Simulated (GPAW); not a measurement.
Crystal: SnSeS.

```
Sn Se S
1.0
     3.76020    0.00000    0.00000
    -1.88010    3.25643    0.00000
     0.00000    0.00000    6.36403
Sn Se S
1 1 1
Direct
  0.33333 0.66667 0.00765
  0.00000 0.00000 0.75771
  0.66667 0.33333 0.23464
```

The cell comes from a database or a generator and needn't be the stable form of this composition.

Program: GPAW 26.7.0. Alike in all runs: cell as given; smearing fermi-dirac 0.05 eV.

Task: Order these runs on this cell by their band gap on the k mesh, lowest first.
A. level PBE0; potentials or basis GPAW PAW data sets (gpaw-data 1.2.1), pw; spin off; k mesh 4 × 4 × 2; cutoff (eV) 450; maxiter 60; mesh quality coarse
B. level PBEsol; potentials or basis PAW data sets generated in the run's folder for this functional, pw; spin off; k mesh 7 × 7 × 4; cutoff (eV) 600; maxiter 150; band path GMKGALHA,LM,KH; band points 100; mesh quality not flagged
C. level PBEsol; potentials or basis PAW data sets generated in the run's folder for this functional, pw; spin SOC, no magnetisation; k mesh 8 × 8 × 4; cutoff (eV) 600; maxiter 150; band path GMKGALHA,LM,KH; band points 60; spin axis theta (degrees) 0; spin axis phi (degrees) 0; mesh quality not flagged
D. level HSE03; potentials or basis GPAW PAW data sets (gpaw-data 1.2.1), pw; spin off; k mesh 4 × 4 × 2; cutoff (eV) 500; maxiter 60; mesh quality coarse

Result: C (0.79 eV), B (0.99 eV), D (1.73 eV), A (2.43 eV).

Caveats: some runs use coarse meshes; spin-orbit coupling is left out, which moves the levels of the heavy elements (some runs); exact exchange converges slowly with the k mesh, and this mesh is small (some runs); spin-orbit coupling was added after a scalar SCF, so levels and gaps hold it while energy, forces, pressure and moments don't (some runs); this program's spin-orbit splittings come out too wide for heavy elements (some runs).

A k mesh can miss the band edges.

Not every run made on this cell is shown here.

Wall times with 3 atoms in the input: PBEsol band structure (2 runs), 53 s to 2.4 min each on one thread; PBE0 single point, 13 min on 4 MPI ranks; HSE03 single point, 17 min on 4 MPI ranks. They ran on various AMD EPYC and Arm Neoverse processors. Each time covers all that its run computed. The hosts were shared with other jobs, which can slow a run.
